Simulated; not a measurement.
The system is TiOs.

```xyz
2
Lattice="3.0800 0.0000 0.0000 0.0000 3.0800 0.0000 0.0000 0.0000 3.0800" Properties=species:S:1:pos:R:3 pbc="T T T"
Os    0.0000    0.0000    0.0000
Ti    1.5400    1.5400    1.5400
```

- Program: an electronic-structure code
- Task: relaxation of cell and atoms
- Functional: PBEsol
- Dispersion: D3(BJ)
- Potentials or basis: built-in PAW
- Cutoff: 420 eV (not typed: the program's choice for these potentials)
- k mesh: 9 × 9 × 9
- Occupations: fermi-dirac, width 0.05 eV
- Spin: no spin polarisation

At the start: volume 14.61 Å³/atom.

Task: How do energy, volume and symmetry change on relaxing?

Result: It ends after 5 steps and the volume is 13.95 Å³/atom (-4.5 %); space group Pm-3m (No. 221, to 0.05 Å).

Step by step:
| step | energy change (eV) | largest force (eV/Å) | volume (Å³) |
| --- | --- | --- | --- |
| 1 | 0.0000 | 0.0000 | 29.22 |
| 2 | -0.0506 | 0.0000 | 28.02 |
| 3 | -0.0511 | 0.0000 | 27.89 |
| 4 | -0.0511 | 0.0000 | 27.90 |
| 5 | -0.0507 | 0.0000 | 27.90 |

Final structure:
```
Os Ti
1.0
     3.03286    0.00000    0.00000
     0.00000    3.03286    0.00000
     0.00000    0.00000    3.03286
Os Ti
1 1
Direct
  0.00000 0.00000 0.00000
  0.50000 0.50000 0.50000
```

Caveat: the plane-wave basis is chosen anew once the cell has moved, so the energies of steps on either side of that aren't comparable; pairwise dispersion overbinds metals, which lowers pressure and volume; the PAW data sets come from PBE, with cores solved anew for the run's functional, which leaves a small shift of forces and pressure.

Run time: the PBEsol+D3(BJ) cell relaxation behind this (2 atoms in its input) took 5.2 s (wall time) on 2 threads of Arm Neoverse V1, with a peak memory of 0.31 GiB. Launch command: `dft run input.yaml --threads 2 --pin off --max-ram 5632MiB --backend cpu --events-out ev --progress --plain --runs-dir out`. The host was shared, so the time is rough. The program was a development build.
